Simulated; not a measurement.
**Counting bonds and constraints in disordered SiO2**

A cell of 24 atoms, a random packing after short dynamics, relaxed. Level of theory: DFT PBE, scalar-relativistic, plane waves, PAW.

Cutoff 420 eV; k points 3×3×3 on the computed 24-atom cell (Γ-centred); Gaussian smearing, width 0.02 eV; no spin polarisation.

```
CELL_PARAMETERS angstrom
7.05809 -0.14776 -0.65230
-0.11512 7.15787 1.03372
-0.61940 1.08957 7.59374
ATOMIC_POSITIONS crystal
Si 0.97045 0.08133 0.76106
Si 0.71162 0.11612 0.04457
Si 0.01355 0.19677 0.36310
Si 0.23698 0.75327 0.87216
Si 0.39029 0.38093 0.44228
Si 0.36267 0.96159 0.50484
Si 0.33050 0.34846 0.83701
Si 0.49720 0.76465 0.23288
O 0.39303 0.43436 0.63533
O 0.67728 0.88951 0.15404
O 0.13954 0.00024 0.40413
O 0.02270 0.85105 0.80438
O 0.24316 0.52180 0.89718
O 0.52574 0.53103 0.31579
O 0.79897 0.11494 0.86297
O 0.31490 0.79851 0.06741
O 0.90724 0.17693 0.54006
O 0.16363 0.18771 0.83306
O 0.51451 0.24288 0.98486
O 0.85827 0.21892 0.17756
O 0.16482 0.37957 0.33992
O 0.46006 0.83329 0.40614
O 0.37611 0.85490 0.72298
O 0.47692 0.16593 0.48271
```

Pairs within 1.2 times the summed covalent radii count as bonded, except two cations (other than C and H) that share an anion, which edge-sharing polyhedra bring close without a bond.

Problem. Compare coordinations with the usual valences, and count constraints.

Solution.
```
element usual valence atoms × bonds found
      O              2                 16×2
     Si              4                  8×4
```

24 of 24 atoms have their usual valence (8 − N for groups 14 to 17, three for boron, one for hydrogen), 0 have more bonds and 0 fewer. The mean coordination is 2.67 against 2.67 by the rule. 0 % of the bonds join like atoms. Each atom with r bonds brings r/2 stretching and 2r − 3 bending constraints (no bending for r = 1): 3.67 per atom against 3 degrees of freedom, so by Maxwell counting the network is stressed rigid: without a crystal's symmetry not all bonds and angles can be satisfied, which shows as spread in angles. The angle at bridging O is soft; without those 16 constraints 3.00 remain, close to the isostatic value, which is the usual reason given for silica-like glasses forming so well.

Problem. What does the disorder cost, and what does it do to the gap?

Solution. It lies 36 meV/atom (3.5 kJ per mole of atoms) above the relaxed crystal (P3_121) at 16 % more volume, and has a gap on the mesh of 5.54 eV against the crystal's 5.68 eV. With every valence met the excess sits mostly in strained angles and lengths. For scale, laboratory glasses lie about 0.03 to 0.05 eV/atom above their crystals for silica and selenium and 0.1 to 0.15 eV/atom for amorphous Si and Ge.

An odd mesh misses points on the zone edge, so a gap read on it can be too wide.

Cost: 6 runs of about 38 core-minutes in all (earlier runs that led there not counted), on Arm Neoverse V2 (shared hosts).